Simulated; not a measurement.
Density of states of HfSiSe (P4/nmm, a = 3.573 Å, b = 3.573 Å, c = 8.274 Å, α = 90.00°, β = 90.00°, γ = 90.00°), in states per eV and primitive cell, averaged over bins of 0.4 eV. Level of theory: DFT PBEsol, scalar-relativistic, plane waves, PAW.

Plane waves to 420 eV, a k mesh through Γ of 10×10×4 on the computed 6-atom cell and Gaussian smearing (0.10 eV); no spin polarisation.

The cell is relaxed at this level. The states (both spins) are summed by tetrahedra on a 15×15×6 mesh at the self-consistent density. Energies are bin centres; the table starts no lower than −8 eV and ends at 6 eV, or lower where the solved bands end.

It is a metal at this level.

| E − E_F (eV) | total | Hf 5d | Se 4p | Si 3p | Si 3s |
| --- | --- | --- | --- | --- | --- |
| -7.85 | 0.70 | 0.11 | 0.03 | 0.21 | 0.31 |
| -7.45 | 0.86 | 0.16 | 0.04 | 0.21 | 0.42 |
| -7.05 | 0.94 | 0.15 | 0.26 | 0.20 | 0.23 |
| -6.65 | 3.01 | 0.50 | 1.58 | 0.39 | 0.23 |
| -6.25 | 4.31 | 0.73 | 2.48 | 0.47 | 0.23 |
| -5.85 | 1.74 | 0.29 | 0.81 | 0.34 | 0.14 |
| -5.45 | 2.24 | 0.40 | 1.03 | 0.44 | 0.19 |
| -5.05 | 2.23 | 0.36 | 1.00 | 0.52 | 0.15 |
| -4.65 | 2.74 | 0.55 | 1.26 | 0.55 | 0.15 |
| -4.25 | 3.58 | 0.77 | 1.90 | 0.53 | 0.13 |
| -3.85 | 5.19 | 1.21 | 2.92 | 0.71 | 0.12 |
| -3.45 | 4.92 | 1.18 | 2.63 | 0.85 | 0.10 |
| -3.05 | 3.76 | 1.05 | 1.50 | 0.99 | 0.08 |
| -2.65 | 2.74 | 0.86 | 0.79 | 0.91 | 0.07 |
| -2.25 | 5.21 | 1.86 | 1.05 | 2.01 | 0.07 |
| -1.85 | 3.63 | 1.45 | 0.77 | 1.23 | 0.06 |
| -1.45 | 2.61 | 1.07 | 0.65 | 0.74 | 0.05 |
| -1.05 | 1.46 | 0.52 | 0.41 | 0.42 | 0.04 |
| -0.65 | 1.05 | 0.49 | 0.17 | 0.28 | 0.05 |
| -0.25 | 0.97 | 0.51 | 0.13 | 0.22 | 0.04 |
| 0.15 | 1.09 | 0.69 | 0.11 | 0.14 | 0.02 |
| 0.55 | 1.39 | 0.81 | 0.18 | 0.24 | 0.03 |
| 0.95 | 2.58 | 1.75 | 0.25 | 0.26 | 0.04 |
| 1.35 | 3.46 | 2.27 | 0.29 | 0.27 | 0.10 |
| 1.75 | 3.19 | 1.92 | 0.31 | 0.29 | 0.15 |
| 2.15 | 4.70 | 2.74 | 0.41 | 0.53 | 0.25 |
| 2.55 | 5.96 | 3.44 | 0.47 | 0.59 | 0.38 |
| 2.95 | 5.59 | 3.22 | 0.41 | 0.54 | 0.42 |
| 3.35 | 4.06 | 2.43 | 0.42 | 0.30 | 0.22 |
| 3.75 | 5.07 | 2.71 | 0.57 | 0.43 | 0.25 |
| 4.15 | 4.90 | 2.11 | 0.64 | 0.60 | 0.27 |
| 4.55 | 5.53 | 2.31 | 0.77 | 0.73 | 0.25 |
| 4.95 | 4.37 | 1.76 | 0.64 | 0.68 | 0.17 |
| 5.35 | 2.60 | 0.77 | 0.29 | 0.61 | 0.10 |
| 5.75 | 2.72 | 0.73 | 0.28 | 0.69 | 0.10 |

The columns after the total are the main Löwdin projections on the occupied valence shells of the potentials; 4 others are left out. The rest of the total lies in those, in shells that are empty in the free atom, which aren't projected, and between the atoms.

Spin-orbit coupling is left out, which matters for the bands of heavy elements.

Run times: 4 timed runs behind this (inputs of 2 to 6 atoms) took 0.85 s to 2.2 min of wall time each, on one thread of Arm Neoverse V1 (where recorded). For example: PBEsol single point, 2.2 min. Launch command of the longest: `dft run input.yaml --threads 1 --pin off --max-ram 2560MiB --backend cpu --events-out ev --progress --plain --runs-dir out`. Some hosts were shared, so the times are rough. The program was a development build.
